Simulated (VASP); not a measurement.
# HfO2 (Fm-3m) in VASP: a series of runs

The runs below take HfO2 through G0W0 quasiparticle levels, with PBE.

All numbers are computed with VASP 6.6.1; they aren't measurements. Logs are shortened: lines on timing, memory, paths and dates and some standing lists are left out, and cuts for length are marked.

### Step 1. The structure

Symmetry: Fm-3m, No. 225, cubic system. The conventional cell has a = 5.115 Å, b = 5.115 Å, c = 5.115 Å, α = 90.00°, β = 90.00°, γ = 90.00°. Hf (site symmetry m-3m) has 8 O at 2.21 Å as nearest neighbours. Around O (site symmetry -43m) lie 4 Hf at 2.21 Å.

Measurements of this composition are mostly on another form, of space group No. 14.

### Step 2. G0W0 quasiparticle levels, PBE

POSCAR reads:

```
HfO2
1.0
    0.0000000000      2.5575000000      2.5575000000
    2.5575000000      0.0000000000      2.5575000000
    2.5575000000      2.5575000000      0.0000000000
Hf O
1 2
Direct
    0.0000000000      0.0000000000      0.0000000000
    0.7500000000      0.7500000000      0.7500000000
    0.2500000000      0.2500000000      0.2500000000
```

INCAR.step1 reads:

```
SYSTEM = HfO2
PREC = Accurate ; ENCUT = 450
EDIFF = 1E-8 ; ISMEAR = 0
SIGMA = 0.01 ; LREAL = .FALSE.
LASPH = .TRUE. ; NELM = 100
ALGO = Normal ; LWAVE = .TRUE.
LCHARG = .FALSE. ; GGA = PE
```

INCAR.step2 reads:

```
SYSTEM = HfO2
PREC = Accurate ; ENCUT = 450
EDIFF = 1E-8 ; ISMEAR = 0
SIGMA = 0.01 ; LREAL = .FALSE.
LASPH = .TRUE. ; NELM = 1
ALGO = Exact ; LWAVE = .TRUE.
LCHARG = .FALSE. ; GGA = PE
NBANDS = 52 ; LOPTICS = .TRUE.
ISTART = 1
```

INCAR.step3 reads:

```
SYSTEM = HfO2
PREC = Accurate ; ENCUT = 450
EDIFF = 1E-8 ; ISMEAR = 0
SIGMA = 0.01 ; LREAL = .FALSE.
LASPH = .TRUE. ; ALGO = EVGW0
LWAVE = .FALSE. ; LCHARG = .FALSE.
GGA = PE ; NELMGW = 1
NBANDS = 52 ; ENCUTGW = 150
NOMEGA = 36 ; PRECFOCK = Fast
ISTART = 1 ; NBANDSGW = 20
```

KPOINTS reads:

```
Automatic mesh
0
G
  3 3 3
  0 0 0
```

Potentials or basis: VASP PAW PBE potentials, release 64 (Hf_sv_GW, O_GW).

Started as:

```sh
> cat potpaw_PBE.64/Hf_sv_GW/POTCAR potpaw_PBE.64/O_GW/POTCAR > POTCAR
> cp INCAR.step1 INCAR
> mpirun -np 1 vasp_std > vasp.out
> cp INCAR.step2 INCAR
> mpirun -np 1 vasp_std > vasp.out
> cp INCAR.step3 INCAR
> mpirun -np 1 vasp_std > vasp.out
```

OUTCAR:

```text
SYSTEM = HfO2
   PREC = Accurate
   ENCUT = 450
   EDIFF = 1E-8
   ISMEAR = 0
   LREAL = .FALSE.
   LASPH = .TRUE.
   GGA = PE
   NELMGW = 1
   ENCUTGW = 150
   PRECFOCK = Fast
   ISTART = 1

 Found      4 irreducible k-points:

 Following reciprocal coordinates:
            Coordinates               Weight
  0.000000  0.000000  0.000000      1.000000
  0.333333  0.000000  0.000000      8.000000
  0.333333  0.333333  0.000000      6.000000
 -0.333333  0.333333  0.000000     12.000000
   k-points           NKPTS =      4   k-points in BZ     NKDIM =     27   number of bands    NBANDS=     52
   number of dos      NEDOS =    301   number of ions     NIONS =      3
   total plane-waves  NPLWV =  21952
   dimension x,y,z NGX =    28 NGY =   28 NGZ =   28
   dimension x,y,z NGXF=    56 NGYF=   56 NGZF=   56
   ions per type =               1   2
   NGX,Y,Z   is equivalent  to a cutoff of  12.87, 12.87, 12.87 a.u.
   NGXF,Y,Z  is equivalent  to a cutoff of  25.74, 25.74, 25.74 a.u.
 SYSTEM =  HfO2
   PREC   = accura    normal or accurate (medium, high low for compatibility)
   ISTART =      1    job   : 0-new  1-cont  2-samecut
   ICHARG =      0    charge: 1-file 2-atom 10-const
   ISPIN  =      1    spin polarized calculation?
   LNONCOLLINEAR =      F non collinear calculations
   LSORBIT =      F    spin-orbit coupling
   LASPH  =      T    aspherical Exc in radial PAW
   ENCUT  =  450.0 eV  33.07 Ry    5.75 a.u.   6.26  6.26  6.26*2*pi/ulx,y,z
   NELM   =     60;   NELMIN=  2; NELMDL=  0     # of ELM steps
   EDIFF  = 0.1E-07   stopping-criterion for ELM
   LREAL  =      F    real-space projection
   EDIFFG = 0.1E-06   stopping-criterion for IOM
   NSW    =      0    number of steps for IOM
   IBRION =     -1    ionic relax: 0-MD 1-quasi-New 2-CG
   NFREE  =      0    steps in history (QN), initial steepest desc. (CG)
   ISIF   =      0    stress and relaxation
   ISYM   =      3    0-nonsym 1-usesym 2-fastsym
   POTIM  = 0.5000    time-step for ionic-motion
   TEBEG  =    0.0;   TEEND  =   0.0 temperature during run
   PSTRESS=    0.0 pullay stress
   NELECT =      24.0000    total number of electrons
   NUPDOWN=      -1.0000    fix difference up-down
   EMIN   =  10.00;   EMAX   =-10.00  energy-range for DOS
   EFERMI =   0.00;   METHOD = LEGACY
   ISMEAR =     0;   SIGMA  =   0.01  broadening in eV -4-tet -1-fermi 0-gaus
   EFERMI_NEDOS =   21; number of points for ismear=-14 and -15
   IALGO  =     38    algorithm
   IMIX   =      4    mixing-type and parameters
     AMIX     =   0.40;   BMIX     =  1.00
     AMIX_MAG =   1.60;   BMIX_MAG =  1.00
  volume/ion in A,a.u.               =      11.15        75.26
  Fermi-wavevector in a.u.,A,eV,Ry     =   1.465502  2.769396 29.221160  2.147695
  Thomas-Fermi vector in A             =   2.581351
   LORBIT       =      0    0 simple, 1 ext, 2 COOP (PROOUT), +10 PAW based schemes
   GGA     = PE    functional components
   LHFCALC =     T    Hartree Fock is set to
   PRECFOCK=fast      Normal, Fast or Accurate (Low or Medium for compatibility)
   ENCUT4O =  -1.0   cutoff for four orbital integrals eV
   NKREDX  =     1    reduce k-point grid by
   NKREDY  =     1    reduce k-point grid by
   NKREDZ  =     1    reduce k-point grid by
   AEXX    =    1.0000 exact exchange contribution
   HFSCREEN=    0.0000 screening length (either q_TF or 0.3 A-1)
   HFSCREENC=   0.0000 screening length for correlation (either q_TF or 0.3 A-1)
   ENCUTFOCK=  -1.0 apply spherical cutoff to Coloumb kernel
   IVDW    =     0    specifies the selected vdW correction
   LEPSILON=     F    determine dielectric tensor
   LRPA    =     F    only Hartree local field effects (RPA)
   LRPAFORCE           =     F    calculate RPA forces
   ENCUTGW             = 150.0    cutoff for response function in eV
   ENCUTGWSOFT         = 120.0    soft cutoff for Coulomb kernel in GW response function in eV
   ENCUTLF             =  -1.0    cutoff for local field effects
   NELMGW              =     1    number of iterations in solving QP/BSE equation
   NELMHF              =     1    number of iterations in the inner HF iteration
   NKREDLFX            =     1    NKREDLFY  =   1   NKREDLFZ  =   1
 non-spin polarized calculation
 Gauss-broadening in eV      SIGMA  =   0.01
  energy-cutoff  :      450.00
  volume of cell :       33.46
 maximum number of plane-waves:       745
 NGX is ok and might be reduce to    28
  NGX = 14; NGY = 14; NGZ = 14
   NGX = 13   NGY = 13   NGZ = 13
 maximum number of plane-waves:       144

 QP shifts <psi_nk| G(iteration)W_0 |psi_nk>: iteration 1
 for sc-GW calculations column KS-energies equals QP-energies in previous step
 and V_xc(KS)=  KS-energies - (<T + V_ion + V_H > + <T+V_H+V_ion>^1  + <V_x>^1)

 k-point   1 :       0.0000    0.0000    0.0000
  band No.  KS-energies  QP-energies   sigma(KS)   V_xc(KS)     V^pw_x(r,r')   Z            occupation Imag(sigma)

      1     -54.6395     -55.6557     -22.2686     -20.6351     -35.0507       0.6221       2.0000       2.4051
      2     -23.0906     -25.1204     -21.9534     -19.3260     -28.0334       0.7726       2.0000       0.7587
      3     -23.0906     -25.1204     -21.9534     -19.3260     -28.0334       0.7726       2.0000       0.7587
      4     -23.0906     -25.1204     -21.9534     -19.3260     -28.0334       0.7726       2.0000       0.7587
      5     -11.9119     -13.5802     -20.8709     -18.5124     -30.3041       0.7073       2.0000       1.7609
      6      -8.9758     -10.6694     -22.9811     -20.6684     -31.9916       0.7323       2.0000       1.4849
[... 12 lines left out ...]
     19      20.6093      21.6548      -8.8116     -10.0620      -4.1801       0.8361       0.0000      -0.4909
     20      20.6093      21.6548      -8.8116     -10.0620      -4.1801       0.8361       0.0000      -0.4909

 k-point   2 :       0.3333    0.0000    0.0000
  band No.  KS-energies  QP-energies   sigma(KS)   V_xc(KS)     V^pw_x(r,r')   Z            occupation Imag(sigma)

      1     -54.6308     -55.6558     -22.2779     -20.6428     -35.0499       0.6269       2.0000       2.4073
      2     -23.3841     -25.3943     -21.7540     -19.1125     -28.1319       0.7610       2.0000       0.9439
      3     -23.1246     -25.1654     -21.9437     -19.3010     -28.0476       0.7722       2.0000       0.7794
      4     -23.1246     -25.1654     -21.9437     -19.3010     -28.0476       0.7722       2.0000       0.7794
      5     -10.9509     -12.6311     -21.5377     -19.1838     -30.6984       0.7138       2.0000       1.6419
      6      -9.6535     -11.3484     -22.4831     -20.1610     -31.4556       0.7299       2.0000       1.5154
[... 12 lines left out ...]
     19      18.5543      19.4828     -11.2869     -12.4225      -6.6291       0.8176       0.0000      -0.4968
     20      23.7307      25.0616      -9.7364     -11.3426      -4.6874       0.8286       0.0000      -0.6938

 k-point   3 :       0.3333    0.3333    0.0000
  band No.  KS-energies  QP-energies   sigma(KS)   V_xc(KS)     V^pw_x(r,r')   Z            occupation Imag(sigma)

      1     -54.6276     -55.6594     -22.2814     -20.6437     -35.0498       0.6300       2.0000       2.4078
      2     -23.4020     -25.3867     -21.7278     -19.1132     -28.1467       0.7591       2.0000       0.9561
      3     -23.1731     -25.2121     -21.9223     -19.2606     -28.0615       0.7660       2.0000       0.8104
      4     -23.1731     -25.2121     -21.9223     -19.2606     -28.0615       0.7660       2.0000       0.8104
      5     -10.4577     -12.1480     -21.9430     -19.5972     -30.8556       0.7206       2.0000       1.5439
      6      -9.9669     -11.6509     -22.2418     -19.9139     -31.3761       0.7234       2.0000       1.5730
[... 12 lines left out ...]
     19      20.3768      21.3898     -11.2804     -12.5091      -6.2979       0.8244       0.0000      -0.6864
     20      23.1037      24.4468     -10.5400     -12.1784      -5.3098       0.8198       0.0000      -0.7537

 k-point   4 :      -0.3333    0.3333    0.0000
  band No.  KS-energies  QP-energies   sigma(KS)   V_xc(KS)     V^pw_x(r,r')   Z            occupation Imag(sigma)

      1     -54.6248     -55.6678     -22.2844     -20.6463     -35.0495       0.6367       2.0000       2.4086
      2     -23.3633     -25.3758     -21.7722     -19.1370     -28.1342       0.7637       2.0000       0.9301
      3     -23.3377     -25.3729     -21.8002     -19.1442     -28.1159       0.7663       2.0000       0.9133
      4     -23.1653     -25.2090     -21.9270     -19.2689     -28.0602       0.7689       2.0000       0.8043
      5     -10.2333     -11.9134     -22.1046     -19.7736     -31.1369       0.7208       2.0000       1.5584
      6      -9.9690     -11.6534     -22.3283     -20.0050     -31.2561       0.7250       2.0000       1.5130
[... 12 lines left out ...]
     19      19.9029      20.9333     -12.5253     -13.7918      -7.6065       0.8136       0.0000      -0.6034
     20      21.6106      22.9855     -10.9489     -12.6287      -5.9351       0.8184       0.0000      -0.6450
```

It took 26 s on 1 thread of AMD EPYC 9R45 (Zen 5), shared host; peak memory 0.17 GiB.

The run converged, but some of its settings lie outside the range that counts as converged, so its numbers aren't taken as properties of the crystal.

Results:

- Band gap on the k mesh, mean-field level: 4.40 eV, direct
- Quasiparticle gap: 6.10 eV
- Least direct quasiparticle gap: 6.11 eV

Caveat: the k mesh is coarse (spacing up to 0.71 Å⁻¹), so the values aren't converged; bands, screening cutoff and mesh are small and nothing is extrapolated, so the quasiparticle values aren't converged; spin-orbit coupling is left out, which moves the levels of the heavy elements; an odd mesh through Γ misses points on the zone boundary, where band edges often lie.

### Step 3. G0W0 quasiparticle levels, PBE

POSCAR is that of step 2.

INCAR.step1 is that of step 2.

INCAR.step2, as its differences from that of step 2:

```diff
@@ -7,3 +7,3 @@
 LCHARG = .FALSE. ; GGA = PE
-NBANDS = 52 ; LOPTICS = .TRUE.
+NBANDS = 92 ; LOPTICS = .TRUE.
 ISTART = 1
```

INCAR.step3, as its differences from that of step 2:

```diff
@@ -7,4 +7,4 @@
 GGA = PE ; NELMGW = 1
-NBANDS = 52 ; ENCUTGW = 150
-NOMEGA = 36 ; PRECFOCK = Fast
+NBANDS = 92 ; ENCUTGW = 100
+NOMEGA = 48 ; PRECFOCK = Fast
 ISTART = 1 ; NBANDSGW = 20
```

KPOINTS is that of step 2.

Potentials or basis: VASP PAW PBE potentials, release 64 (Hf_sv_GW, O_GW).

Started as:

```sh
> cat potpaw_PBE.64/Hf_sv_GW/POTCAR potpaw_PBE.64/O_GW/POTCAR > POTCAR
> cp INCAR.step1 INCAR
> mpirun -np 1 vasp_std > vasp.out
> cp INCAR.step2 INCAR
> mpirun -np 1 vasp_std > vasp.out
> cp INCAR.step3 INCAR
> mpirun -np 1 vasp_std > vasp.out
```

OUTCAR:

```text
SYSTEM = HfO2
   PREC = Accurate
   ENCUT = 450
   EDIFF = 1E-8
   ISMEAR = 0
   LREAL = .FALSE.
   LASPH = .TRUE.
   GGA = PE
   NELMGW = 1
   ENCUTGW = 100
   PRECFOCK = Fast
   ISTART = 1

 Found      4 irreducible k-points:

 Following reciprocal coordinates:
            Coordinates               Weight
  0.000000  0.000000  0.000000      1.000000
  0.333333  0.000000  0.000000      8.000000
  0.333333  0.333333  0.000000      6.000000
 -0.333333  0.333333  0.000000     12.000000
   k-points           NKPTS =      4   k-points in BZ     NKDIM =     27   number of bands    NBANDS=     92
   number of dos      NEDOS =    301   number of ions     NIONS =      3
   total plane-waves  NPLWV =  21952
   dimension x,y,z NGX =    28 NGY =   28 NGZ =   28
   dimension x,y,z NGXF=    56 NGYF=   56 NGZF=   56
   ions per type =               1   2
   NGX,Y,Z   is equivalent  to a cutoff of  12.87, 12.87, 12.87 a.u.
   NGXF,Y,Z  is equivalent  to a cutoff of  25.74, 25.74, 25.74 a.u.
 SYSTEM =  HfO2
   PREC   = accura    normal or accurate (medium, high low for compatibility)
   ISTART =      1    job   : 0-new  1-cont  2-samecut
   ICHARG =      0    charge: 1-file 2-atom 10-const
   ISPIN  =      1    spin polarized calculation?
[... 26 lines left out ...]
  volume/ion in A,a.u.               =      11.15        75.26
  Fermi-wavevector in a.u.,A,eV,Ry     =   1.465502  2.769396 29.221160  2.147695
  Thomas-Fermi vector in A             =   2.581351
   LORBIT       =      0    0 simple, 1 ext, 2 COOP (PROOUT), +10 PAW based schemes
   GGA     = PE    functional components
   LHFCALC =     T    Hartree Fock is set to
   PRECFOCK=fast      Normal, Fast or Accurate (Low or Medium for compatibility)
   ENCUT4O =  -1.0   cutoff for four orbital integrals eV
   NKREDX  =     1    reduce k-point grid by
   NKREDY  =     1    reduce k-point grid by
   NKREDZ  =     1    reduce k-point grid by
   AEXX    =    1.0000 exact exchange contribution
   HFSCREEN=    0.0000 screening length (either q_TF or 0.3 A-1)
   HFSCREENC=   0.0000 screening length for correlation (either q_TF or 0.3 A-1)
   ENCUTFOCK=  -1.0 apply spherical cutoff to Coloumb kernel
   IVDW    =     0    specifies the selected vdW correction
   LEPSILON=     F    determine dielectric tensor
   LRPA    =     F    only Hartree local field effects (RPA)
   LRPAFORCE           =     F    calculate RPA forces
   ENCUTGW             = 100.0    cutoff for response function in eV
   ENCUTGWSOFT         =  80.0    soft cutoff for Coulomb kernel in GW response function in eV
   ENCUTLF             =  -1.0    cutoff for local field effects
   NELMGW              =     1    number of iterations in solving QP/BSE equation
   NELMHF              =     1    number of iterations in the inner HF iteration
   NKREDLFX            =     1    NKREDLFY  =   1   NKREDLFZ  =   1
 non-spin polarized calculation
 Gauss-broadening in eV      SIGMA  =   0.01
  energy-cutoff  :      450.00
  volume of cell :       33.46
 maximum number of plane-waves:       745
 NGX is ok and might be reduce to    28
  NGX = 14; NGY = 14; NGZ = 14
   NGX = 13   NGY = 13   NGZ = 13
 maximum number of plane-waves:        81
 NGX is ok and might be reduce to    14

 QP shifts <psi_nk| G(iteration)W_0 |psi_nk>: iteration 1
 for sc-GW calculations column KS-energies equals QP-energies in previous step
 and V_xc(KS)=  KS-energies - (<T + V_ion + V_H > + <T+V_H+V_ion>^1  + <V_x>^1)

 k-point   1 :       0.0000    0.0000    0.0000
  band No.  KS-energies  QP-energies   sigma(KS)   V_xc(KS)     V^pw_x(r,r')   Z            occupation Imag(sigma)

      1     -54.6395     -55.8057     -22.5524     -20.6351     -35.0507       0.6083       2.0000       1.9634
      2     -23.0906     -25.1550     -22.0009     -19.3260     -28.0334       0.7718       2.0000       0.6631
      3     -23.0906     -25.1550     -22.0009     -19.3260     -28.0334       0.7718       2.0000       0.6631
      4     -23.0906     -25.1550     -22.0009     -19.3260     -28.0334       0.7718       2.0000       0.6631
      5     -11.9119     -13.6765     -21.0084     -18.5124     -30.3041       0.7070       2.0000       1.4782
      6      -8.9758     -10.7678     -23.1177     -20.6684     -31.9916       0.7316       2.0000       1.2160
[... 71 lines left out ...]
      6      -9.9690     -11.7578     -22.4698     -20.0050     -31.2561       0.7257       2.0000       1.2434
[... 12 lines left out ...]
     19      19.9029      20.5659     -12.9696     -13.7918      -7.6065       0.8065       0.0000      -0.5443
     20      21.6106      22.6356     -11.3652     -12.6287      -5.9351       0.8112       0.0000      -0.5841
```

Run time: 31 s. Hardware: 1 thread of AMD EPYC 9R45 (Zen 5), shared host; peak memory 0.18 GiB.

The run converged, but some of its settings lie outside the range that counts as converged, so its numbers aren't taken as properties of the crystal.

What came out:

```
Band gap on the k mesh, mean-field level : 4.40 eV, direct
Quasiparticle gap                        : 5.90 eV
Least direct quasiparticle gap           : 5.91 eV
```

Caveat: the k mesh is coarse (spacing up to 0.71 Å⁻¹), so the values aren't converged; bands, screening cutoff and mesh are small and nothing is extrapolated, so the quasiparticle values aren't converged; spin-orbit coupling is left out, which moves the levels of the heavy elements; an odd mesh through Γ misses points on the zone boundary, where band edges often lie.
